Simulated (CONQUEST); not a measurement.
RbAu under changes of volume

One of the cells (34.410 Å³/atom); the others are scaled copies at fixed shape and fractional positions:

```xyz
2
Lattice="4.0980 0.0000 0.0000 0.0000 4.0980 0.0000 0.0000 0.0000 4.0980" Properties=species:S:1:pos:R:3 pbc="T T T"
Au    0.0000    0.0000    0.0000
Rb    2.0490    2.0490    2.0490
```

```yaml
Program: CONQUEST 1.3
Functional: PBE
Potentials_or_basis: PseudoDojo NC PBE, DZP, grid of 40 × 40 × 40 points
k_mesh: 7 × 7 × 7
Occupations: fermi-dirac, width 0.05 eV
Spin: no spin polarisation
```

| volume (Å³/atom) | energy over the lowest point (meV/atom) | pressure (GPa) | gap on the mesh (eV) |
| --- | --- | --- | --- |
| 32.345 | 29.47 | 2.4 | 1.04 |
| 33.034 | 19.96 | 2.0 | 1.04 |
| 33.722 | 12.91 | 1.2 | 1.05 |
| 34.410 | 8.18 | 1.0 | 1.07 |
| 35.098 | ? | ? | ? |
| 35.786 | 1.59 | 0.6 | 1.10 |
| 36.475 | 0.00 | 0.1 | 1.12 |

What does the run at 35.098 Å³/atom give?

Energy over the lowest point 4.34 meV/atom; pressure 0.7 GPa; gap on the mesh 1.09 eV.

Worked out: A Birch-Murnaghan fit of order 3 (a polynomial in V^(-2/3)) to the other rows has no minimum within the range. It gives 4.33 meV/atom at 35.098 Å³/atom, against the run's 4.34, and -dE/dV = 0.7 GPa, against 0.7. A parabola through the other rows of the gap, of slope 0.873 eV per unit of ln V there, gives 1.08 eV, against the run's 1.09.

Energies are extrapolated to zero smearing.

Caveats: spin-orbit coupling is left out, which moves the levels of the heavy elements; an odd mesh through Γ misses points on the zone boundary, where band edges often lie; the basis of atomic orbitals isn't converged, which shifts pressures, moduli and gaps.

Cost: 7 timed runs behind this (PBE equation of state) needed 38 to 49 s of wall time each (median 43 s), on one thread of AMD EPYC 9R45 (Zen 5). Launch command: `Conquest`. The hosts were shared with other jobs, which can slow a run.
